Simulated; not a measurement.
## Point defect: Sc on a Ga site in AlGaP2

The calculation used DFT PBE, scalar-relativistic, plane waves, PAW. Run with 420 eV cutoff, 4×4×4 k-mesh, shifted by half a step, Gaussian smearing of 0.01 eV, collinear spin in charge +1, -1 alone.

Host crystal, relaxed:

```
CELL_PARAMETERS angstrom
3.89608 0.00000 0.00000
0.00000 3.89608 0.00000
0.00000 0.00000 5.50200
ATOMIC_POSITIONS crystal
Al 0.50000 0.50000 0.50000
Ga 0.00000 0.00000 0.00000
P 0.00000 0.50000 0.25116
P 0.50000 0.00000 0.74884
```

Supercell of 16 atoms, rows in host cell vectors: 1 1 -1; -1 1 1; 1 -1 1. Atoms relax at the host's cell, keeping the symmetry that the supercell leaves at the site. The cell is small, so energies carry finite-size errors of tenths of an eV. The host's Kohn–Sham gap is 1.63 eV. Atoms are taken from and returned to the elements' standard states. Charged cells are corrected for image charges with the computed static dielectric tensor (mean 11.6) and aligned with the host's potential at far atoms (alignment terms reach 0.17 eV; the program doubts the alignment in some charges, where it is up to 0.17 eV). No band-filling term is added, and the Fermi level counts from the host's valence band top.

Starting moments were lost in some runs.

Defect: Sc on a Ga site at (0.000, 0.000, 0.000) of the host cell.

(1) What is the formation energy of the neutral defect?

(2) Does the neutral defect carry a moment, and how do its surroundings relax?

(3) Charges +1, 0, -1 were computed. Which is stable where in the gap?

Answers

(1) -0.43 eV.

(2) The neutral run had no spin polarisation, so a moment wasn't tested. The nearest neighbours before are 4 P at 2.39 Å; after relaxation the atoms near the site are 4 P at 2.48 Å; the largest move is 0.10 Å.

(3) Among the charges computed the stable one is 0 at the valence band top and stays so across the gap. In charge +1, -1 the extra carrier would gain by moving to a band edge of the host, so it isn't bound in the gap. In charge +1, -1 the cell has partly filled bands: a level of the defect may be part filled, the carrier may sit in the host's bands, or levels may cross between the k points, so transitions that involve it are doubtful. Levels between neighbouring charges: (+1/0) -0.51 eV, (0/-1) 1.95 eV.

Cost: 4 runs of about 11 core-minutes in all, on Arm Neoverse V2 (shared hosts).